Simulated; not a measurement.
The system is NbB2.

```xyz
3
Lattice="3.0860 0.0000 0.0000 -1.5430 2.6726 0.0000 0.0000 0.0000 3.3060" Properties=species:S:1:pos:R:3 pbc="T T T"
Nb    0.0000    0.0000    0.0000
B     1.5430    0.8909    1.6530
B     0.0000    1.7817    1.6530
```

* Program: an electronic-structure code
* Task: relaxation of cell and atoms
* Functional: PBE
* Potentials or basis: built-in PAW
* Cutoff: 420 eV (not typed: the program's choice for these potentials)
* k mesh: 10 × 10 × 8
* Occupations: fermi-dirac, width 0.05 eV
* Spin: no spin polarisation

At the start: volume 9.09 Å³/atom.

Question: How do energy, volume and symmetry change on relaxing?

Answer: It ends after 7 steps and the volume is 9.28 Å³/atom (+2.1 %); space group P6/mmm (No. 191, to 0.05 Å).

The path:
```csv
step,energy change (eV),largest force (eV/Å),volume (Å³)
1,0.0000,0.0000,27.27
2,-0.0099,0.0000,27.93
3,-0.0106,0.0000,27.85
4,-0.0106,0.0000,27.84
5,-0.0114,0.0000,27.84
6,-0.0114,0.0000,27.85
7,-0.0114,0.0000,27.85
```

Final structure:
```
Nb B
1.0
     3.10831    0.00000    0.00000
    -1.55415    2.69187    0.00000
     0.00000    0.00000    3.32837
Nb B
1 2
Cartesian
  0.0000 0.0000 0.0000
  1.5542 0.8973 1.6642
  0.0000 1.7946 1.6642
```

Caveat: the plane-wave basis is chosen anew once the cell has moved, so the energies of steps on either side of that aren't comparable.

Timing: the PBE cell relaxation behind this (3 atoms in its input) took 4.4 s of wall time on 2 threads of Intel Xeon Platinum 8488C (Sapphire Rapids), with a peak memory of 0.4 GiB. Launch command: `dft run input.yaml --threads 2 --pin off --max-ram 5632MiB --backend cpu --events-out ev --progress --plain --runs-dir out`. The host was shared with other jobs. The program was a development build.
